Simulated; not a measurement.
**GaAs: a single-point run**

Wanted: a converged single-point run for GaAs, and a check of what comes out. The structure is shown as the input types it.

Program: an electronic-structure code. Level of theory: DFT, PBE, PAW with the program's default frozen-core files, scalar-relativistic (as first typed). These are calculated values, not measurements.

## Step 1: The structure to begin with

Symmetry: F-43m, No. 216, cubic system. Conventional cell: a = 5.654 Å, b = 5.654 Å, c = 5.654 Å, α = 90.00°, β = 90.00°, γ = 90.00°. Around Ga (site symmetry -43m) lie 4 As at 2.45 Å. As (site symmetry -43m) has 4 Ga at 2.45 Å as nearest neighbours.

As a file:

```cif
data_structure
_symmetry_space_group_name_H-M 'P 1'
_symmetry_Int_Tables_number 1
_cell_length_a 3.9978
_cell_length_b 3.9978
_cell_length_c 3.9978
_cell_angle_alpha 60.000
_cell_angle_beta 60.000
_cell_angle_gamma 60.000
_cell_volume 45.18
loop_
_atom_site_label
_atom_site_type_symbol
_atom_site_fract_x
_atom_site_fract_y
_atom_site_fract_z
_atom_site_occupancy
Ga1 Ga 0.00000 0.00000 0.00000 1
As1 As 0.75000 0.75000 0.75000 1
```

## Step 2: Input and run

The input, input.yaml:

```yaml
crystal:
  lattice:
    - [0.0, 2.82685, 2.82685]
    - [2.82685, 0.0, 2.82685]
    - [2.82685, 2.82685, 0.0]
  atoms:
    - { symbol: Ga, position: [0.0, 0.0, 0.0] }
    - { symbol: As, position: [0.75, 0.75, 0.75] }
kpoints:
  mp_grid: { grid: [11, 11, 11] }
  band_path:
    path:
      - [0.0, 0.0, 0.0]
      - [-0.5, -0.5, 0.0]
      - [-0.375, -0.375, 0.25]
      - [-0.375, 0.0, 0.375]
      - [0.0, 0.0, 0.0]
      - [0.0, 0.0, 0.5]
      - [-0.5, -0.25, 0.25]
      - [-0.5, -0.5, 0.0]
    npoints: 14
scf:
  occupations: { method: fermi_dirac, width: 0.05 }
  max_iter: 100
hamiltonian:
  xc: pbe
  pseudopotentials: { kind: paw }
output:
  forces: true
  stress: true
  eigenvalues: true
  efg: { contact_densities: true }
  populations: true
basis:
  ecutrho_ratio: 1
```

Run with:

```console
$ dft run input.yaml --threads 1 --pin off --max-ram 2048MiB --backend cpu --events-out ev --progress --plain --runs-dir out
```

**Question.** How will this run end, and is anything wrong with its input?

The program finished normally, with warnings (cutoff below recommended). It gives a pressure of 28 GPa, which is large; a structure far from rest gives such values too, whatever the setting.

The suspect setting: basis.ecutrho_ratio is 1. The grid or cutoff for the density and potential is too coarse for the wavefunction basis: a density holds Fourier components up to twice the waves' wavevector.

Run again and compare: delete basis.ecutrho_ratio (the default then holds).

Cost: of two timed runs behind this (inputs of 2 atoms), the shorter took 8.9 s of wall time and the longer 18 s, on one thread of Arm Neoverse V1. The hosts were shared with other jobs. The program was a development build.
